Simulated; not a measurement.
Crystal: Sb.

```
Sb
1.0
    -1.87134    1.87134    1.87134
     1.87134   -1.87134    1.87134
     1.87134    1.87134   -1.87134
Sb
1
Cartesian
  0.0000 0.0000 0.0000
```

This isn't the form of Sb at room conditions, which is rhombohedral.

Base run:

```yaml
Program: an electronic-structure code
Functional: PBEsol
Potentials_or_basis: all-electron LAPW, scalar-relativistic
Cutoff: 172 eV (chosen from the basis error)
Basis_error_allowed: 0.001 eV/atom
k_mesh: 10 × 10 × 10
Occupations: fermi-dirac, width 0.05 eV
Spin: no spin polarisation
```

Its results: pressure 0.0 GPa.

Question: The run is repeated on the same cell with these changes: functional from PBEsol to r2SCAN. What comes out?

Answer: Pressure 2.5 GPa.

Time and hardware: of two timed runs behind this, the shorter took 13 s of wall time and the longer 15 s, on one thread of Intel Xeon at 2.5 GHz (Skylake/Cascade Lake). The hosts were shared, and the program was a development build.
